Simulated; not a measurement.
Sn: equation of state with r2SCAN

Crystal: Sn.

```xyz
2
Lattice="-2.9401 2.9401 1.5993 2.9401 -2.9401 1.5993 2.9401 2.9401 -1.5993" Properties=species:S:1:pos:R:3 pbc="T T T"
Sn    0.0000    0.0000    0.0000
Sn    0.0000    2.9401    0.7997
```

```json
{
 "Program": "unnamed code",
 "Task": "equation of state",
 "Functional": "r2SCAN",
 "Potentials or basis": "all-electron LAPW, scalar-relativistic",
 "Basis error allowed": "0.001 eV/atom",
 "k mesh": "9 × 9 × 9",
 "Occupations": "fermi-dirac, width 0.05 eV",
 "Spin": "no spin polarisation"
}
```

```yaml
Equilibrium_volume: 27.61 Å³/atom
Bulk_modulus_at_fixed_shape_and_positions: 54 GPa
Pressure_derivative_of_the_bulk_modulus: 4.7
```

Energy against volume, from the lowest point:
```csv
volume (Å³/atom),energy (meV/atom)
25.991,17.75
26.544,7.38
27.097,1.61
27.650,0.00
28.203,2.05
28.756,7.39
29.309,15.67
```

All runs of the series together: 2.3 min on 1 thread of Arm Neoverse V2, on a shared host.

Caveat: the cell was scaled at fixed shape and fractional positions, which overstates the stiffness of a crystal with free parameters, most of all of layers and chains.
